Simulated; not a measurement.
# ZrO2: how the free axis answers a strain

ZrO2, Fm-3m, a = 5.064 Å. This isn't the usual stable structure of the compound. The program: PBEsol, PAW, 420 eV, Γ-centred 6×6×6 mesh on 6 atoms, Gaussian smearing 0.02 eV; no spin polarisation. Series: biaxial strain in the a-b plane, c and atoms relaxed; x is the strain in per cent. The axes a, b, c are those of the computed cell (3.581, 3.581, 5.064 Å), along [1 1 0], [-1 1 0], [0 0 1] of the cell named above. y is the change of c in per cent of 5.064 Å.

```
x (%) y (%)
 -4.5      ?
 -3.0   1.28
 -1.5   0.61
  0.0   0.00
  1.5  -0.56
  3.0  -1.06
  4.5  -1.50
```

Question: Fit y = c1 x + c2 x² to the other rows, say what c1 measures, and predict the missing y.

Answer: Least squares on the rows shown. y = −0.3896 x + 0.01240 x². With no stress along c, c1 = −2C12/C11 = -0.390. At x = -4.5 the fit asked for gives 2.00 %. The run gave 2.01 %, so the fit is 0.01 % too low, a small miss on the scale of the series.

Run times: 14 of the runs behind this (inputs of 6 atoms) needed 5.8 to 61 s of wall time each (median 20 s), on one thread of AMD EPYC (Zen 3). The hosts were shared with other jobs. The program was a development build.
